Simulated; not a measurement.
The system is GaGeTe.

```
Te Ge Ga
1.0
     2.03608    1.17553   12.00491
    -2.03608    1.17553   12.00491
     0.00000   -2.35107   12.00491
Te Ge Ga
2 2 2
Direct
  0.88637 0.88637 0.88637
  0.11363 0.11363 0.11363
  0.67776 0.67776 0.67776
  0.32224 0.32224 0.32224
  0.74541 0.74541 0.74541
  0.25459 0.25459 0.25459
```

The cell is a database's computed one.

| Property | Result |
| --- | --- |
| Program | unnamed code |
| Task | relaxation of cell and atoms |
| Functional | revPBE |
| Dispersion | D3(BJ) |
| Potentials or basis | built-in PAW |
| Cutoff | 420 eV (not typed: the program's choice for these potentials) |
| k mesh | 8 × 8 × 8 |
| Occupations | fermi-dirac, width 0.05 eV |
| Spin | no spin polarisation |

At the start: volume 28.73 Å³/atom.

Question: Where does the relaxation end?

Answer: It ends after 6 steps and the volume is 27.05 Å³/atom (-5.8 %); space group R-3m (No. 166, to 0.05 Å).

Step by step:
| step | energy change (eV) | largest force (eV/Å) | volume (Å³) |
| --- | --- | --- | --- |
| 1 | 0.0000 | 0.2507 | 172.40 |
| 2 | -0.0524 | 0.3073 | 165.49 |
| 3 | -0.0796 | 0.1437 | 162.21 |
| 4 | -0.0821 | 0.0764 | 162.05 |
| 5 | -0.0836 | 0.0035 | 162.32 |
| 6 | -0.0817 | 0.0034 | 162.32 |

Final structure:
```
Te Ge Ga
1.0
     2.02567    1.16952   11.41958
    -2.02567    1.16952   11.41958
     0.00000   -2.33904   11.41958
Te Ge Ga
2 2 2
Direct
  0.87979 0.87979 0.87979
  0.12021 0.12021 0.12021
  0.67837 0.67837 0.67837
  0.32163 0.32163 0.32163
  0.74947 0.74947 0.74947
  0.25053 0.25053 0.25053
```

Caveat: the plane-wave basis is chosen anew once the cell has moved, so the energies of steps on either side of that aren't comparable; the PAW data sets come from PBE, with cores solved anew for the run's functional, which leaves a small shift of forces and pressure.

The revPBE+D3(BJ) cell relaxation behind this (6 atoms in its input) took 90 s of wall time on 2 threads of Intel Xeon 6975P-C (Granite Rapids), with a peak memory of 0.82 GiB. Command: `dft run input.yaml --threads 2 --pin off --max-ram 5632MiB --backend cpu --events-out ev --progress --plain --runs-dir out`. The host was shared, so the time is rough. The program was a development build.
